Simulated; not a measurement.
Crystal: HgPd (Potarite).

```
Hg Pd
1.0
     3.02600    0.00000    0.00000
     0.00000    3.02600    0.00000
     0.00000    0.00000    3.70200
Hg Pd
1 1
Direct
  0.00000 0.00000 0.00000
  0.50000 0.50000 0.50000
```

Base run:

```yaml
Program: an electronic-structure code
Functional: PBEsol
Potentials_or_basis: built-in PAW
Cutoff: "420 eV (not typed: the program's choice for these potentials)"
k_mesh: 9 × 9 × 7
Occupations: fermi-dirac, width 0.05 eV
Spin: spin-orbit coupling, no magnetisation
```

Its results: band gap on the k mesh none (metal or under the smearing width); pressure -0.9 GPa.

The run is repeated on the same cell with these changes: spin from spin-orbit coupling, no magnetisation to no spin polarisation; potential files from those of the base run to others of the same set. What comes out?

Band gap on the k mesh none (metal or under the smearing width); pressure 0.1 GPa.

Caveats: the PAW data sets come from PBE, with cores solved anew for the run's functional, which leaves a small shift of forces and pressure; spin-orbit coupling is left out, which moves the levels of the heavy elements (some runs).

Wall-clock times with 2 atoms in the input: PBEsol band structure, 3.3 s; PBEsol band structure with spin-orbit coupling, 20 s. They ran on 2 threads of Arm Neoverse V2. Each time covers all that its run computed. The hosts were shared, and the program was a development build.
